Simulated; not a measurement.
Structure: LaCuSeO (started from an entry of an open crystallographic database), at its r2SCAN minimum. The symmetry is P4/nmm (No. 129, tetragonal); a = 4.057 Å, c = 8.817 Å in the conventional setting, 18.14 Å³ an atom. La is surrounded by 4 O at 2.38 Å; Cu is surrounded by 4 Se at 2.51 Å; Se is surrounded by 4 Cu at 2.51 Å; O is surrounded by 4 La at 2.38 Å.

The questions ask for values computed with a PAW code on this geometry. The values are computed, non-magnetic.

**Question.** What gap does PBE give, and where are the band edges?

**Answer.** With PBE the gap is 1.50 eV and direct, at Γ.

**Question.** What does PBE+SOC give for the gap (6×6×4 mesh)?

**Answer.** With PBE+SOC the gap is 1.44 eV and direct, at Γ. The gap differs by -0.06 eV from PBE's.

**Question.** How does the gap change from PBE to r2SCANh (4×4×2)?

**Answer.** The r2SCANh gap is direct at Γ: 2.59 eV. The gap differs by +1.09 eV from PBE's.

**Question.** Estimate the gap with PBE0 on 4×4×2.

**Answer.** PBE0 gives a direct gap of 3.43 eV at Γ. The gap differs by +1.93 eV from PBE's.

**Question.** Roughly how does the cost of the PBE+SOC run (6×6×4) compare with r2SCAN's (6×6×4)?

**Answer.** About 5 times as much (4 core-minutes against 50 core-seconds, on 4 threads of Arm Neoverse V1, on a shared host).

**Question.** What fraction of exact exchange does the dielectric-dependent hybrid take (1/ε∞ of PBE, averaged over directions)?

**Answer.** 0.123.

**Question.** Relaxed again with PBEsol, is the cell stable at the zone centre, and where do its optical modes lie?

**Answer.** The zone-centre optical frequencies run from 51 to 438 cm⁻¹, none imaginary (the rest of the zone wasn't tested). With the long-range field the highest mode reaches 534 cm⁻¹. By the program's warning the force constants, and with them frequencies and ε⁰, aren't converged on this mesh.

**Question.** How do these values compare with experiment?

**Answer.**
Calculation and measurement side by side:
- Gap, measured 2.82 eV: PBE 1.50 (-1.32), PBE+SOC 1.44 (-1.38), r2SCANh 2.59 (-0.23), PBE0 3.43 (+0.61), r2SCAN 1.84 (-0.98), DDH-PBE0 2.45 (-0.37) eV. Source: 2.82 eV (experimental gap quoted from literature; Literature value; sample form and measurement method not stated here; quoted in “Optimizing accuracy and efficacy in data-driven materials discovery for the solar production of hydrogen”, 2021, arxiv:2102.01154).
Measured gaps include zero-point and thermal shifts, optical ones also the exciton binding, and spin-orbit coupling, which only the levels marked +SOC hold. Reports marked as nanostructured, strained, doped, implanted or mixed samples, and transport gaps, were set aside.

The meshes of the hybrids are coarse, so their gaps aren't converged to the digits shown.
